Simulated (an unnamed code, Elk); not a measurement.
**How settings move the results for TlF**

```xyz
2
Lattice="0.0000 2.7475 3.0400 2.5900 0.0000 3.0400 2.5900 2.7475 0.0000" Properties=species:S:1:pos:R:3 pbc="T T T"
Tl    0.0000    0.0000    0.0000
F     2.5900    2.7475    3.0400
```

Atoms are numbered in the order listed.

Conventional cell: a = 5.180 Å, b = 5.495 Å, c = 6.080 Å, α = 90.00°, β = 90.00°, γ = 90.00°. Around Tl (atom 1) lie 4 F at 2.59 to 2.75 Å. F (atom 2) has 4 Tl at 2.59 to 2.75 Å as nearest neighbours.

The geometry is COD entry 1010462, unchecked; take it as a test cell. It is an old determination, and later ones may differ.

Spin–orbit coupling is left out, though it moves levels of the heavy atoms by tenths of an eV or more.

Sphere radii of the base run: Tl 2.63, F 1.88 bohr.

All numbers below come from Elk 11.2.3 with local patches, DFT, PBE, all-electron APW+lo, Dirac cores, scalar-relativistic bands.

Sampling and basis: a Γ-centred 8×8×8 k mesh, Fermi–Dirac smearing of 0.0272 eV, R·Kmax = 8 on the mean sphere radius, lmax = 10, no spin polarisation; the unnamed code's LAPW agrees with Elk's plain run of this crystal within 0.15 eV in the gap (where the two part, Elk's levels and gaps are left out). One setting is then changed at a time.

The energy still moves near the base value, so the base itself isn't converged in absolute energy; differences converge sooner.

```json
{"rgkmax": "8.0 (base)", "free energy less the base's (meV/atom)": "0.0", "gap on the mesh (eV)": "1.944", "Vzz Tl1 (10²¹ V/m²)": "13.49", "Tl1 1s below the valence-band top (eV)": "85486.33", "charge in the sphere of Tl1 (e)": "79.128", "loops": "18", "basis size at Γ": "251"}
{"rgkmax": "4", "free energy less the base's (meV/atom)": "7315", "gap on the mesh (eV)": "1.635", "Vzz Tl1 (10²¹ V/m²)": "-15.03", "Tl1 1s below the valence-band top (eV)": "85485.17", "charge in the sphere of Tl1 (e)": "78.989", "loops": "17", "basis size at Γ": "55"}
{"rgkmax": "6", "free energy less the base's (meV/atom)": "627", "gap on the mesh (eV)": "1.973", "Vzz Tl1 (10²¹ V/m²)": "13.65", "Tl1 1s below the valence-band top (eV)": "85486.26", "charge in the sphere of Tl1 (e)": "79.109", "loops": "18", "basis size at Γ": "121"}
{"rgkmax": "10", "free energy less the base's (meV/atom)": "?", "gap on the mesh (eV)": "1.939", "Vzz Tl1 (10²¹ V/m²)": "13.49", "Tl1 1s below the valence-band top (eV)": "85486.34", "charge in the sphere of Tl1 (e)": "79.129", "loops": "18", "basis size at Γ": "457"}
{"rgkmax": "4.5", "free energy less the base's (meV/atom)": "4244", "gap on the mesh (eV)": "1.692", "Vzz Tl1 (10²¹ V/m²)": "?", "Tl1 1s below the valence-band top (eV)": "85485.88", "charge in the sphere of Tl1 (e)": "79.025", "loops": "17", "basis size at Γ": "63"}
{"rgkmax": "7.5", "free energy less the base's (meV/atom)": "40.6", "gap on the mesh (eV)": "1.949", "Vzz Tl1 (10²¹ V/m²)": "13.51", "Tl1 1s below the valence-band top (eV)": "85486.33", "charge in the sphere of Tl1 (e)": "79.127", "loops": "18", "basis size at Γ": "203"}
```

(1) Fill in "free energy less the base's (meV/atom)" for the row "10".

(2) Fill in "Vzz Tl1 (10²¹ V/m²)" for the row "4.5".

Results:

(1) -36.0.

(2) -13.15.

Wall time of the runs with 2 atoms in the input: unnamed code, 46 s. They ran on one thread of Arm Neoverse N1 or Intel Xeon Platinum 8259CL (Skylake/Cascade Lake), where recorded. Some hosts were shared with other jobs. The unnamed code was a development build.
